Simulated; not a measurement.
# (Rh,Ir) mixing in the structure of Rh

Theory: DFT PBEsol, scalar-relativistic, plane waves, PAW. Settings: 420 eV cutoff, 8×12×12 k-mesh, Gaussian smearing of 0.10 eV, no spin polarisation.

Starting point, cell and atoms relaxed:

```
Rh
1.0
     0.00000    0.00000   -4.33613
    -4.03032   -2.32691    0.00000
     0.00000    4.65381    0.00000
Rh
6
Direct
  0.25000 0.33333 0.33333
  0.25000 0.66667 0.00000
  0.25000 0.00000 0.66667
  0.75000 0.66667 0.66667
  0.75000 0.00000 0.33333
  0.75000 0.33333 0.00000
```

Ir takes some of the 6 Rh sites (atoms counted from 1 in the order above); cell and atoms are relaxed within the symmetry of each ordered start. The mixing energy is per mixed site over the two end members in this structure and cell, which needn't be the stable phases, so a gain doesn't show that the mixture is stable. These are small ordered cells, not random alloys.

Spin–orbit coupling is left out, which can shift energies with elements as heavy as these.

| x(Ir) | sites with Ir | ΔH_mix (meV/site) | V (Å³/atom) | excess V (%) | space group |
| --- | --- | --- | --- | --- | --- |
| 0.000 | none | 0.0 | 13.55 | 0.00 | P6_3/mmc (194) |
| 0.167 | 5 | -17.6 | 13.63 | -0.10 | P-62m (189) |
| 0.333 | 3 4 | -28.9 | 13.72 | -0.16 | Cmcm (63) |
| 0.500 | 2 3 4 | -31.9 | 13.82 | -0.14 | Amm2 (38) |
| 0.500 | 4 5 6 | ? | ? | ? | ? |
| 0.833 | 1 2 3 4 6 | ? | ? | ? | ? |
| 1.000 | all | 0.0 | 14.11 | 0.00 | P6_3/mmc (194) |

Problem. Fill in the row with Ir on sites 1 2 3 4 6.

Solution. ΔH_mix -17.6 meV/site; V 14.01 Å³/atom; excess V -0.10 %; space group P-62m (189).

Problem. Fill in the row with Ir on sites 4 5 6.

Solution. ΔH_mix -27.5 meV/site; V 13.82 Å³/atom; excess V -0.10 %; space group P-6m2 (187).

Cost: 7 runs of about 19 core-minutes in all, on Intel Xeon Platinum 8375C (Ice Lake) (shared hosts).